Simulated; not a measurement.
# CaF$_{2}$: one atom moved along a line

Computed with DFT PBE, scalar-relativistic, plane waves, PAW. Cutoff 420 eV, Γ-centred 4×4×4 k-points, Gaussian smearing of 0.05 eV. No spin polarisation. Energies are free energies at this smearing, counted from the undisturbed cell; pressure is positive in compression.

Zero of the scan (relaxed at this level):

```
CELL_PARAMETERS angstrom
5.51044 0.00000 0.00000
0.00000 -5.51044 0.00000
0.00000 0.00000 -5.51044
ATOMIC_POSITIONS crystal
Ca 0.00000 0.00000 0.00000
Ca 0.50000 0.50000 0.00000
Ca 0.50000 0.00000 0.50000
Ca 0.00000 0.50000 0.50000
F 0.25000 0.25000 0.25000
F 0.75000 0.75000 0.25000
F 0.75000 0.25000 0.75000
F 0.25000 0.75000 0.75000
F 0.75000 0.75000 0.75000
F 0.25000 0.25000 0.75000
F 0.25000 0.75000 0.25000
F 0.75000 0.25000 0.25000
```

Atom 5 (F) is moved by x along the Cartesian unit vector (0.000, 0.000, 1.000); the cell and all other atoms stay fixed.

```
  x (Å)  ΔE (meV/cell) force along x on the moved atoms (eV/Å) pressure (GPa) gap on the mesh (eV)
-0.4500          493.4                                     2.35             1.3                  6.82
-0.1500           51.6                                     0.69             0.2                  7.12
 0.0000            0.0                                     0.00             0.0                  7.14
 0.0750           12.8                                        ?             0.1                     ?
 0.2250          117.1                                        ?             0.3                     ?
 0.3000          211.0                                    -1.45             0.6                  7.04
 0.3750          335.3                                    -1.87             0.9                  6.95
```

By symmetry 0.4500 repeats -0.4500, -0.3000 repeats 0.3000, 0.1500 repeats -0.1500 in energy; the slope of the energy along the path changes sign there.

Question: Give the withheld values.

Answer: force along x on the moved atoms (eV/Å) at x (Å) = 0.0750: -0.34; gap on the mesh (eV) at x (Å) = 0.0750: 7.13; force along x on the moved atoms (eV/Å) at x (Å) = 0.2250: -1.06; gap on the mesh (eV) at x (Å) = 0.2250: 7.09.

Cost: 7 runs of about 1.9 core-minutes in all, on AMD EPYC 7R43 (Zen 3) (shared hosts).